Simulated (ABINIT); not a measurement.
LaCu2:

```
La Cu
1.0
     4.34500    0.00000    0.00000
    -2.17250    3.76288    0.00000
     0.00000    0.00000    3.81900
La Cu
1 2
Direct
  0.00000 0.00000 0.00000
  0.66667 0.33333 0.50000
  0.33333 0.66667 0.50000
```

```yaml
Program: ABINIT 10.8.3 (patched build)
Task: single point
Functional: PBE
Potentials_or_basis: JTH PAW PBE v2.0
Cutoff: 707 eV
k_mesh: 7 × 7 × 7
Occupations: fermi-dirac, width 0.05 eV
Spin: no spin polarisation
```

On this cell: pressure 0.7 GPa; largest force under 0.003 eV/Å; band gap on the k mesh none (metal or under the smearing width).

The same run follows on a disturbed copy (atoms moved at random, drawn with an rms of 0.05 Å):

```xyz
3
Lattice="4.3450 0.0000 0.0000 -2.1725 3.7629 0.0000 0.0000 0.0000 3.8190" Properties=species:S:1:pos:R:3 pbc="T T T"
La    0.0098   -0.0322   -0.0028
Cu    2.2088    1.2777    1.8749
Cu    0.0175    2.5112    1.9165
```

**Question.** What does the disturbed cell give?

**Answer.** The energy (extrapolated to zero smearing) moves by +2.4 meV/atom; pressure 0.7 GPa; largest force 0.207 eV/Å; band gap on the k mesh none (metal or under the smearing width).

Forces on the atoms (eV/Å):
```
La   0.055  0.156 -0.043
Cu  -0.101 -0.158  0.088
Cu   0.045  0.002 -0.045
```

Stress tensor (GPa, compression positive):
```
 0.50  0.15  0.00
 0.15  0.21 -0.01
 0.00 -0.01  1.41
```

Run times: of two timed runs behind this (PBE single point; inputs of 3 atoms), the shorter took 5.8 min of wall time and the longer 34 min, on one thread of Arm Neoverse N1. Launch command: `abinit run.abi > log 2>&1`. The hosts were shared with other jobs.
